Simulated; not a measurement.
The cell is ZnGeP2 (I-42d) from a database of computed structures; cell and atoms were relaxed with r2SCAN. Space group I-42d (No. 122), tetragonal; a = 5.447 Å, c = 10.731 Å in the conventional setting, 19.90 Å³ an atom. Zn is surrounded by 4 P at 2.36 Å; Ge is surrounded by 4 P at 2.33 Å; P is surrounded by 2 Ge at 2.33 Å and 2 Zn at 2.36 Å.

5 runs of the program on this cell differ in the functional (and in the settings that go with it). Levels are in eV from each run's valence top; v1 is the last filled band, c1 the first empty one.

Run A, mean stress +2.4 GPa (compression positive):
```tsv
point	v2	v1	c1	c2
Γ	-0.08	0.00	1.40	1.40
X	-0.75	-0.75	1.24	1.24
P	-1.11	-1.11	1.88	1.88
N	-1.64	-0.97	2.40	2.52
```

Run B, mean stress +0.6 GPa (compression positive):
```tsv
point	v2	v1	c1	c2
Γ	-0.08	0.00	2.70	2.99
X	-0.85	-0.85	2.70	2.70
P	-1.22	-1.22	3.34	3.34
N	-1.76	-1.08	3.94	4.04
```

Run C, mean stress +1.8 GPa (compression positive):
```tsv
point	v2	v1	c1	c2
Γ	-0.08	0.00	1.82	1.91
X	-0.79	-0.79	1.71	1.71
P	-1.15	-1.15	2.35	2.35
N	-1.69	-1.01	2.90	3.02
```

Run D, mean stress +0.8 GPa (compression positive):
```tsv
point	v2	v1	c1	c2
Γ	-0.08	0.00	2.04	2.36
X	-0.83	-0.83	2.06	2.06
P	-1.20	-1.20	2.68	2.68
N	-1.72	-1.05	3.27	3.36
```

Run E, mean stress -2.9 GPa (compression positive):
```tsv
point	v2	v1	c1	c2
Γ	-0.08	0.00	1.22	1.26
X	-0.76	-0.76	1.10	1.10
P	-1.13	-1.13	1.77	1.77
N	-1.66	-0.99	2.31	2.43
```

Problem. Match the runs to LDA, PBE, HSE06, DDH-PBE0, PBE0.

Solution. A is PBE, B is PBE0, C is DDH-PBE0, D is HSE06, E is LDA. In order of the gap: LDA 1.09, PBE 1.21, DDH-PBE0 1.64, HSE06 1.89, PBE0 2.54 eV.

(Simulation; spin polarisation is off.)

The runs are scalar-relativistic, without spin-orbit coupling.

The program warns that its thresholds are loose for a hybrid's stress.

The meshes of the hybrids are coarse, so their gaps aren't converged to the digits shown.

Cost: 8 timed runs behind this (inputs of 8 atoms; 1 unconverged or failed) lasted 14 s to 6.2 min of wall time each (median 2.3 min), on 2 threads of AMD EPYC 7R13 (Zen 3), plus one NVIDIA H100 GPU for 3 of the runs. For example: LDA single point, 14 s on 2 threads; PBE relaxation, 49 s on 2 threads; r2SCAN relaxation, 1.7 min on 2 threads; PBE0 single point, 3.5 min on one NVIDIA H100 GPU, with 2 threads. The times give a sense of scale, and aren't a controlled comparison. The hosts were shared, so the times are rough. The program was a development build.
